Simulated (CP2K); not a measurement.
Runs of CP2K 2026.2 on In2Au. The structure is cubic, space group Fm-3m (No. 225). The conventional cell has a = 6.502 Å, b = 6.502 Å, c = 6.502 Å, α = 90.00°, β = 90.00°, γ = 90.00°. Au (site symmetry m-3m) is surrounded by 8 In at 2.82 Å. In (site symmetry -43m) has 4 Au at 2.82 Å as nearest neighbours. 

```csv
task,potentials or basis,points a segment of the path (NPOINTS),bands added on the path,gap on the mesh (eV),pressure (GPa),V0 of scaled cells (Å³/atom),B0 (GPa)
band structure,"POTENTIAL_UZH Au GTH-PBE-q19, In GTH-PBE-q13; TZVP-MOLOPT-PBE-GTH basis",8,4,none,1.6,-,-
band structure,"POTENTIAL_UZH Au GTH-PBE-q11, In GTH-PBE-q13; TZVP-MOLOPT-PBE-GTH basis",8,4,none,3.1,-,-
equation of state,"POTENTIAL_UZH Au GTH-PBE-q11, In GTH-PBE-q13; TZVP-MOLOPT-PBE-GTH basis",-,-,-,-,(a),(b)
equation of state,"POTENTIAL_UZH Au GTH-PBE-q19, In GTH-PBE-q13; TZVP-MOLOPT-PBE-GTH basis",-,-,-,-,23.47,62
```

Alike in all rows: level PBEsol; no spin polarisation; cell as given; k mesh 7 × 7 × 7; smearing fermi-dirac 0.05 eV.

Fill in the values left out.

(a) 23.99; (b) 58.

Caveats: the potentials were made for another functional, which shifts forces and pressure; the basis of atomic orbitals isn't converged, which shifts pressures, moduli and gaps; spin-orbit coupling is left out, which moves the levels of the heavy elements (some runs); with these potentials and basis sets, volumes of gold and of layered tellurides can stand 1.5 % and more from those of plane-wave programs (some runs).

A k mesh can miss the band edges, and the runs leave out spin-orbit coupling on Au, In.

A gap of «none» marks a metal or a gap under the smearing width.

The runs don't all hold the same shells in valence.

Wall times with 3 atoms in the input: PBEsol band structure (2 runs), 2.7 to 2.8 min each; PBEsol equation of state (2 runs), 16 to 17 min each. They ran on one thread of Arm Neoverse V1. This isn't a like-for-like benchmark. The hosts were shared with other jobs, which can slow a run.
